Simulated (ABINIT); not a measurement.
Crystal: YbAs.

```
Yb As
1.0
     0.00000    2.84900    2.84900
     2.84900    0.00000    2.84900
     2.84900    2.84900    0.00000
Yb As
1 1
Direct
  0.00000 0.00000 0.00000
  0.50000 0.50000 0.50000
```

Program: ABINIT 10.8.3 (patched build). Alike in all runs: task single point; spin collinear, ferromagnetic start; cell as given; cutoff (eV) 680; smearing fermi-dirac 0.05 eV; the mesh is coarse, so values aren't converged.

Q: Order these runs on this cell by their pressure, lowest first.
A. level PBE; potentials or basis JTH PAW PBE v2.0; k mesh 3 × 3 × 3
B. level PBEsol; potentials or basis JTH PAW PBE v2.0; k mesh 3 × 3 × 3
C. level LDA; potentials or basis JTH PAW LDA v2.0; k mesh 5 × 5 × 5

A: C (-1.5 GPa), B (1.3 GPa), A (4.9 GPa).

Caveats: all runs use coarse meshes; small starting moments can end in a higher magnetic state in this program; the PAW data sets were made with another functional, which shifts forces and pressure a little (some runs).

Wall time of the runs with 2 atoms in the input: PBE single point, 37 s; PBEsol single point, 73 s; LDA single point, 90 s. They ran on one thread of Arm Neoverse V1. The times give a sense of scale, and aren't a controlled comparison. The hosts were shared with other jobs, which can slow a run.
